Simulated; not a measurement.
**LaPtGe (I4_1md): equation of state**

The task here is to estimate one member of a computed series from the others.

Program: an electronic-structure code. Level of theory: DFT r²SCAN, scalar-relativistic, plane waves, PAW. These are calculated values, not measurements.

**The starting structure**

It takes space group I4_1md (No. 109, tetragonal). Conventional cell: a = 4.288 Å, b = 4.288 Å, c = 15.053 Å, α = 90.00°, β = 90.00°, γ = 90.00°. Around La (site symmetry 2mm) lie 6 Ge at 3.26 to 3.34 Å and 6 Pt at 3.27 to 3.30 Å. Ge (site symmetry 2mm) has 3 Pt at 2.49 to 2.50 Å as nearest neighbours. Around Pt (site symmetry 2mm) lie 3 Ge at 2.49 to 2.50 Å.

Structure file:

```cif
data_structure
_symmetry_space_group_name_H-M 'P 1'
_symmetry_Int_Tables_number 1
_cell_length_a 8.1144
_cell_length_b 8.1144
_cell_length_c 8.1144
_cell_angle_alpha 149.357
_cell_angle_beta 149.357
_cell_angle_gamma 43.886
_cell_volume 138.40
loop_
_atom_site_label
_atom_site_type_symbol
_atom_site_fract_x
_atom_site_fract_y
_atom_site_fract_z
_atom_site_occupancy
La1 La 0.49937 0.99937 0.50000 1
La2 La 0.74937 0.74937 0.00000 1
Ge1 Ge 0.91925 0.41925 0.50000 1
Ge2 Ge 0.16925 0.16925 0.00000 1
Pt1 Pt 0.08538 0.58538 0.50000 1
Pt2 Pt 0.33538 0.33538 0.00000 1
```

This cell comes from an earlier session at r²SCAN: 23.067 Å³/atom at -0.02 GPa, on a 14×14×14 mesh.

Volume factors to run: 0.980, 1.020, 0.960, 1.040.

Set-up of the first run:

The input, input.yaml:

```yaml
crystal:
  lattice:
    - [-2.1297183286, 2.1297183286, 7.4760600092]
    - [2.1297183286, -2.1297183286, 7.4760600092]
    - [2.1297183286, 2.1297183286, -7.4760600092]
  atoms:
    - { symbol: La, position: [0.4993689625, 0.9993689625, 0.5] }
    - { symbol: La, position: [0.7493689625, 0.7493689625, 0.0] }
    - { symbol: Ge, position: [0.9192487443, 0.4192487443, 0.5] }
    - { symbol: Ge, position: [0.1692487443, 0.1692487443, 0.0] }
    - { symbol: Pt, position: [0.0853812932, 0.5853812932, 0.5] }
    - { symbol: Pt, position: [0.3353812932, 0.3353812932, 0.0] }
basis:
  ecutwfc: 500
  ecutrho_ratio: 4
kpoints:
  mp_grid: { grid: [14, 14, 14] }
hamiltonian:
  xc: r2scan
scf:
  occupations: { method: gaussian, width: 0.05 }
output:
  forces: true
  stress: true
  eigenvalues: true
relax:
  f_tol: 0.01
  max_steps: 40
  cell: { stress_tol: 0.1, fix: [volume] }
```

Command:

```sh
$ dft run input.yaml --threads 4 --pin off --max-ram 10240MiB --backend cpu --events-out ev --progress --plain --runs-dir out
```

Among the steps run: At 0.980 of the relaxed volume; Scaling the volume by 1.020; At 0.960 of the relaxed volume; Scaling the volume by 1.040.

One of the session's tables, all rows but one given; the rest of the session is left out.

| volume (Å³/atom) | energy (meV/atom) | pressure (GPa) |
| --- | --- | --- |
| 22.145 | 13.13 | 4.75 |
| 22.606 | 3.13 | 2.24 |
| 23.067 | 0.00 | -0.02 |
| 23.529 | ? | ? |
| 23.990 | 11.61 | -3.86 |

Estimate the missing values for volume (Å³/atom) = 23.529.

Worked estimate for «energy (meV/atom)». A straight line through the neighbours (23.067, 0.00) and (23.990, 11.61) gives 0.00 + (11.61 − 0.00) × (23.529 − 23.067) / (23.990 − 23.067) = 5.81; a parabola fitted to 3 rows on both sides gives 2.83.

The run gave: energy (meV/atom): 3.05; pressure (GPa): -2.06. In «energy (meV/atom)» the line misses by +2.76 and the parabola by -0.22.

volume (Å³/atom), energy (meV/atom) and a bar:
```
    22.14       13.1 ##############################
    22.61        3.1 #######
    23.07        0.0 
    23.53        3.1 #######
    23.99       11.6 ###########################
```

Caveats from the session: Spin–orbit coupling is left out, though the cell holds Pt; in elements this heavy it can shift levels and gaps by tenths of an eV.

Wall time of the runs with 6 atoms in the input, where recorded: r2SCAN fixed-volume relaxation (4 runs), 4.7 to 6.7 min each; r2SCAN single point, 7.2 min. They ran on 4 threads of Arm Neoverse V2. Each time covers all that its run computed. The hosts were shared with other jobs. The program was a development build.
